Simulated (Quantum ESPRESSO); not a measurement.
PIr2: zone-centre phonons under several settings

```
Ir P
1.0
     0.00000    2.76750    2.76750
     2.76750    0.00000    2.76750
     2.76750    2.76750    0.00000
Ir P
2 1
Cartesian
  4.1513 4.1513 4.1513
  1.3838 1.3838 1.3838
  0.0000 0.0000 0.0000
```

All runs used Quantum ESPRESSO 7.5; k mesh 8 × 8 × 8; relaxed cell; no spin polarisation.

```csv
level,potentials,cutoff (eV),occupations,volume (Å³/atom),lowest optical mode without the field (cm⁻¹),highest optical mode without the field (cm⁻¹)
PBEsol,GBRV 1.5 PBEsol,612,"gaussian, width 0.136 eV",14.12,185,331
PBE,JTH 2.0 PBE,490,"cold, width 0.2 eV",?,?,?
```

Problem. What stands in the row left open?

Solution. Volume 14.51 Å³/atom; lowest optical mode without the field 179 cm⁻¹; highest optical mode without the field 315 cm⁻¹.

Caveats: the cutoff is low for these files, which shifts pressure and relaxed volume (some runs).

For the row left open. Caveat: the cutoff is low for these files, which shifts pressure and relaxed volume.

Wall times: PBEsol phonon run, 7.1 min; PBE phonon run, 9.3 min. They ran on one thread of Intel Xeon Platinum 8488C (Sapphire Rapids). Each time covers all that its run computed. The hosts were shared, so the times are rough.
